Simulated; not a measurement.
## Run record: elastic constants by finite strains of MgO (Fm-3m)

Level of theory: r²SCAN, all-electron LAPW, scalar-relativistic.

The cell comes from a PAW relaxation under the same functional.

Command line:

```sh
dft run input.yaml --threads 1 --pin off --max-ram 2560MiB --backend cpu --events-out ev --progress --plain --runs-dir out
```

Input:

```yaml
crystal:
  lattice:
    - [0.0, 2.1021665416, 2.1021665416]
    - [2.1021665416, 0.0, 2.1021665416]
    - [2.1021665416, 2.1021665416, 0.0]
  atoms:
    - { symbol: Mg, position: [0.0, 0.0, 0.0] }
    - { symbol: O, position: [0.5, 0.5, 0.5] }
kpoints:
  mp_grid: { grid: [10, 10, 10] }
scf:
  occupations: { method: fixed }
hamiltonian:
  xc: r2scan
  pseudopotentials: { kind: all_electron, lapw: { basis_error: 0.001 } }
elastic:
  mode: relaxed_ion
  stencil: four_point
  amplitude: 0.003
```

Output (shortened where marked):

```
Warning: RAYON_NUM_THREADS=1 ignored (pool sized by the plan → 1); use --threads N
LAPW: plane waves up to 9.405 Å⁻¹, error target 1.0e-3 eV per atom; small_component_spin mean_spin; O in spheres of 0.998 Å, 8 of its electrons in bands, Dirac shells []; Mg in spheres of 1.041 Å, 10 of its electrons in bands, ...
Engine: dft, aarch64-unknown-linux-gnu
Pseudopotentials: kind: all_electron
Pseudopotential: Mg, LAPW, valence charge 10, lapw/all_electron/scalar/gaussian/Mg, Koelling and Harmon's equation, gaussian nucleus
Pseudopotential: O, LAPW, valence charge 8, lapw/all_electron/scalar/gaussian/O, Koelling and Harmon's equation, gaussian nucleus
Functional definition: r2SCAN
  parameter k0 = 0.174
  parameter k1 = 0.065
  parameter a1 = 4.9479
  exchange = r2scan_x(k0 = k0, k1 = k1, a1 = a1)
  correlation = r2scan_c
davidson cushion auto → on  (no smearing: the cushion is to keep the highest requested band from converging to the state above it; pin scf.eigensolver.cushion to override)
Crystal: 2 atoms, lattice volume = 18.579 Å³
Basis set: ecut = 337.00713294916915 eV, 259 PW (Γ), exchange–correlation at level 3
[... 175 lines left out ...]
  where every solve meets its electron count the energy-path curvature estimates C_jj along a normal strain and C_jj − ¼(σ⁰_aa + σ⁰_bb) along a shear (ab), closely only under elastic.basis: deformed
  strain η (Voigt 11):  stress-route row diagonal C_11 = 309.97 GPa, energy-path curvature d²(F+E_count)/dδ²/Ω₀ = 309.97 GPa
    cells at ±δ against ±2δ: C11 310.02 and 310.20 GPa, apart by 0.06 % of the column's largest entry
         δ    σ_11 (GPa)             F (eV)   n_scf  n_hpsi   n_pw
    -6.000e-3      -1.8742       -7506.9745265       7   41395    274   relax 0 steps, max|allowed force component| 7.70e-34 eV/Å
    -3.000e-3      -0.8915       -7506.9750064       7   41385    274   relax 0 steps, max|allowed force component| 2.31e-33 eV/Å
     3.000e-3       0.9687       -7506.9749713       7   41227    274   relax 0 steps, max|allowed force component| 1.58e-30 eV/Å
     6.000e-3       1.8481       -7506.9744803       7   41107    274   relax 0 steps, max|allowed force component| 1.79e-31 eV/Å
  strain η (Voigt 23):  stress-route row diagonal C_44 = 156.99 GPa, energy-path curvature d²(F+E_count)/dδ²/Ω₀ = 156.96 GPa
    cells at ±δ against ±2δ: C44 156.99 and 156.99 GPa, apart by 0.00 % of the column's largest entry
         δ    σ_23 (GPa)             F (eV)   n_scf  n_hpsi   n_pw
    -6.000e-3      -0.9420       -7506.9748230       7   69419    274   relax 0 steps, max|allowed force component| 1.42e-29 eV/Å
    -3.000e-3      -0.4710       -7506.9750687       6   63367    274   relax 0 steps, max|allowed force component| 1.22e-29 eV/Å
     3.000e-3       0.4710       -7506.9750688       6   63294    274   relax 0 steps, max|allowed force component| 6.71e-30 eV/Å
     6.000e-3       0.9420       -7506.9748230       7   69355    274   relax 0 steps, max|allowed force component| 1.18e-29 eV/Å
```

The calculation finished and met its thresholds.

Elastic constants:

Elastic constants of a crystal by Kohn-Sham DFT: slopes of the stress over finite engineering strains of the given cell, Voigt indices, Cartesian axes as in the input.

- Pressure at rest: -0.056 GPa
- Least elastic eigenvalue: 157 GPa
- Elastically stable: yes

```csv
index,elastic (GPa)
11,310
12,94.84
44,157
```

### Strained cells

Stress of each strained cell less that at rest, tension positive.

```
strain component  strain  stress xx (GPa)  stress yy (GPa)  stress zz (GPa)  stress yz (GPa)  stress xz (GPa)  stress xy (GPa)  relaxation steps
              xx  -0.006            -1.93          -0.5759          -0.5759                0                0                0                 0
              xx  -0.003          -0.9473          -0.2862          -0.2862                0                0                0                 0
              xx   0.003           0.9128           0.2828           0.2828                0                0                0                 0
              xx   0.006            1.792           0.5623           0.5623                0                0                0                 0
              yz  -0.006           0.0035          -0.0045          -0.0045           -0.942                0                0                 0
              yz  -0.003           0.0009          -0.0011          -0.0011           -0.471                0                0                 0
              yz   0.003           0.0009          -0.0011          -0.0011            0.471                0                0                 0
              yz   0.006           0.0035          -0.0045          -0.0045            0.942                0                0                 0
```

Elastic moduli:

Hill averages of a grain aggregate, Debye temperature from the mean sound speed over directions.

* Bulk modulus: 166.6 GPa
* Shear modulus: 134.9 GPa
* Young modulus: 318.7 GPa
* Poisson ratio: 0.1811
* Bulk over shear modulus: 1.234
* Elastic anisotropy index: 0.1736
* Least young modulus: 265.5 GPa
* Largest young modulus: 358.4 GPa
* Longitudinal sound speed: 9807 m/s
* Transverse sound speed: 6120 m/s
* Elastic debye temperature: 951.9 K
* Linear compressibility (x, y, z): 2.001, 2.001, 2.001 1/TPa
* Zener ratio: 1.46
* Cauchy pressure: -62.15 GPa

Cost: 110 s on 1 thread of Arm Neoverse V1, with other jobs on the host, peak memory 0.48 GiB.
